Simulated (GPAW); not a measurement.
The system is SiO2.

```
Si O
1.0
    -2.47729    2.47729    3.65567
     2.47729   -2.47729    3.65567
     2.47729    2.47729   -3.65567
Si O
2 4
Direct
  0.75000 0.25000 0.50000
  0.00000 0.00000 0.00000
  0.87500 0.02821 0.65321
  0.77821 0.12500 0.15321
  0.97179 0.62500 0.84679
  0.37500 0.22179 0.34679
```

The cell comes from a database or a generator and needn't be the stable form of this composition.

```yaml
Program: GPAW 26.7.0
Task: relaxation of cell and atoms
Functional: SOGGA
Potentials_or_basis: PAW data sets generated in the run's folder for this functional
Cutoff: 800 eV
Basis: pw
k_mesh: 5 × 5 × 5
Occupations: fermi-dirac, width 0.05 eV
Spin: no spin polarisation
```

At the start: pressure 5.0 GPa; volume 14.96 Å³/atom.

Question: How do energy, volume and symmetry change on relaxing?

Answer: Over 3 steps the energy falls by 7.6 meV/atom and the volume is 15.21 Å³/atom (+1.7 %); space group I-42d (No. 122, to 0.05 Å).

Step by step:
| step | energy change (eV) | largest force (eV/Å) | pressure (GPa) | volume (Å³) |
| --- | --- | --- | --- | --- |
| 1 | 0.0000 | 0.3777 | 5.00 | 89.74 |
| 2 | -0.0160 | 0.3056 | 3.96 | 90.04 |
| 3 | -0.0453 | 0.0117 | -0.07 | 91.25 |

Final structure:
```
CELL_PARAMETERS angstrom
-2.49135 2.49135 3.67533
2.49135 -2.49135 3.67533
2.49135 2.49135 -3.67533
ATOMIC_POSITIONS crystal
Si 0.75000 0.25000 0.50000
Si 0.00000 0.00000 0.00000
O 0.87500 0.02268 0.64768
O 0.77268 0.12500 0.14768
O 0.97732 0.62500 0.85232
O 0.37500 0.22732 0.35232
```

Caveat: the k mesh is coarse; the real-space grid changes only in steps as the cell moves.

Timing: the SOGGA cell relaxation behind this (6 atoms in its input) took 3.8 min of wall time on one thread of Arm Neoverse V1. The host was shared with other jobs, which can slow a run.
